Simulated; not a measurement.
Input and command of a calculation (plane waves; scalar-relativistic PAW potentials unless the input names others):

```yaml
crystal:
  lattice:
    - [0.0, 3.3169794492, 3.3169794492]
    - [3.3169794492, 0.0, 3.3169794492]
    - [3.3169794492, 3.3169794492, 0.0]
  atoms:
    - { symbol: Li, position: [0.5, 0.5, 0.5] }
    - { symbol: Li, position: [0.25, 0.25, 0.25] }
    - { symbol: Li, position: [0.75, 0.75, 0.75] }
    - { symbol: Pb, position: [0.0, 0.0, 0.0] }
basis:
  ecutwfc: 420
kpoints:
  mp_grid: { grid: [12, 12, 12] }
hamiltonian:
  xc: pbe
scf:
  occupations: { method: gaussian, width: 0.1 }
  convergence: { dr2_threshold: 1.0e-16 }
  max_iter: 100
output:
  forces: true
  eigenvalues: true
  stress: true
```

```bash
dft run input.yaml --threads 1 --pin off --max-ram 2560MiB --backend cpu --events-out ev --progress --plain --runs-dir out
```

Abridged log:
```
Basis set: ecut = 420 eV, 1411 PW (Γ), exchange–correlation on 64×64×64 points (8 copies of the dense FFT grid, shifted against one another)
Bands: 16, of which v1, the nominal top of the filled ones, is band 12 counted from 1 (11 counted from 0)
Symmetry: 48 space group operations
k-points: 72 of 1728
SCF iter   1: F=—  HF=-12521.784112 eV  |F-HF|=—  |Δ(HF+E_count)|=         —  Δρ=9.04e-4  dr2=5.51e-4  ethr=1.77e-3  ⟨swp⟩=5.9  Hψ=5809  notcnv=0
SCF iter   2: F=—  HF=-12521.782952 eV  |F-HF|=—  |Δ(HF+E_count)|=   1.16e-3  Δρ=5.88e-4  dr2=4.55e-4  ethr=2.39e-6  ⟨swp⟩=2.0  Hψ=2309  notcnv=0
SCF iter   3: F=—  HF=-12521.782915 eV  |F-HF|=—  |Δ(HF+E_count)|=   3.75e-5  Δρ=3.84e-4  dr2=2.31e-4  ethr=1.98e-6  ⟨swp⟩=1.0  Hψ=1127  notcnv=0
SCF iter   4: F=—  HF=-12521.782862 eV  |F-HF|=—  |Δ(HF+E_count)|=   5.23e-5  Δρ=7.43e-5  dr2=5.04e-6  ethr=1.00e-6  ⟨swp⟩=2.0  Hψ=1353  notcnv=0
SCF iter   5: F=—  HF=-12521.782861 eV  |F-HF|=—  |Δ(HF+E_count)|=   9.47e-7  Δρ=2.28e-5  dr2=7.40e-7  ethr=2.19e-8  ⟨swp⟩=2.9  Hψ=1944  notcnv=0
SCF iter   6: F=—  HF=-12521.782861 eV  |F-HF|=—  |Δ(HF+E_count)|=   8.58e-8  Δρ=7.54e-6  dr2=1.01e-7  ethr=3.22e-9  ⟨swp⟩=2.3  Hψ=1951  notcnv=0
SCF iter   7: F=—  HF=-12521.782861 eV  |F-HF|=—  |Δ(HF+E_count)|=   3.34e-8  Δρ=2.04e-6  dr2=6.81e-9  ethr=4.38e-10  ⟨swp⟩=2.0  Hψ=1355  notcnv=0
SCF iter   8: F=—  HF=-12521.782861 eV  |F-HF|=—  |Δ(HF+E_count)|=   2.87e-9  Δρ=5.78e-7  dr2=5.14e-10  ethr=2.96e-11  ⟨swp⟩=3.0  Hψ=1767  notcnv=0
SCF iter   9: F=—  HF=-12521.782861 eV  |F-HF|=—  |Δ(HF+E_count)|=  1.93e-10  Δρ=1.29e-7  dr2=1.35e-11  ethr=2.23e-12  ⟨swp⟩=2.0  Hψ=1724  notcnv=0
SCF iter  10: F=—  HF=-12521.782861 eV  |F-HF|=—  |Δ(HF+E_count)|=  7.28e-12  Δρ=1.66e-8  dr2=1.47e-13  ethr=5.85e-14 (applied; sched 1.00e-12)  ⟨swp⟩=2.0  Hψ=1326  notcnv=0  defer=13
SCF iter  11: F=—  HF=-12521.782861 eV  |F-HF|=—  |Δ(HF+E_count)|=  1.82e-12  Δρ=4.48e-9  dr2=8.77e-15  ethr=6.38e-16 (applied; sched 1.00e-12)  ⟨swp⟩=2.0  Hψ=1947  notcnv=0  defer=25
SCF iter  12: F=—  HF=-12521.782861 eV  |F-HF|=—  |Δ(HF+E_count)|=    0.00e0  Δρ=5.29e-10  dr2=1.54e-16  ethr=3.81e-17 (applied; sched 1.00e-12)  ⟨swp⟩=2.0  Hψ=1727  notcnv=0  defer=25
SCF iter  13: F=-12521.782861 eV  HF=-12521.782861 eV  |F-HF|=1.82e-12  |Δ(HF+E_count)|=    0.00e0  Δρ=1.02e-10  dr2=6.96e-18  ethr=1.00e-12  ⟨swp⟩=3.4  Hψ=2683  notcnv=0
SCF 1 converged in 13 iterations: F = -12521.782861 eV  dr2 = 6.96e-18
SCF converged after 13 iterations
Free energy (F): -12521.782861 eV
Harris-Foulkes:  -12521.782861 eV  (|F-HF|=1.82e-12)
Internal energy: -12521.774161 eV  (E = F + TS)
E sigma→0 (E₀):  -12521.778511 eV
Entropy (-TS):   -0.008701 eV (-2.175 meV/atom)
Fermi energy:    5.585654 eV
--- Forces (eV/Å), atoms counted from 1 ---
  atom   1  Li     0.00000000     0.00000000     0.00000000
  atom   2  Li     0.00000000     0.00000000     0.00000000
  atom   3  Li     0.00000000     0.00000000     0.00000000
  atom   4  Pb     0.00000000     0.00000000     0.00000000
--- Stress (GPa, compression-positive) ---
        0.814039       0.000000       0.000000
        0.000000       0.814039       0.000000
        0.000000       0.000000       0.814039
  P = ⅓ Tr σ = 0.8140 GPa (8.140 kbar)
```

One setting here is needlessly strict: a threshold far tighter than needed (scf.convergence.dr2_threshold: not typed → 1e-16). It leaves the result as it was and can only cost iterations: the run converged in 13 SCF iterations (reference: 7) with an energy at zero smearing within 0.01 meV/atom of the reference's, pressure 0.81 GPa, largest force 0.000 eV/Å, no gap on the mesh. A reference run from the same start on usual settings converged with pressure 0.81 GPa, largest force 0.000 eV/Å, no gap on the mesh.

Time: 6.9 s on 1 thread of Arm Neoverse V1 (shared host), peak memory 0.36 GiB.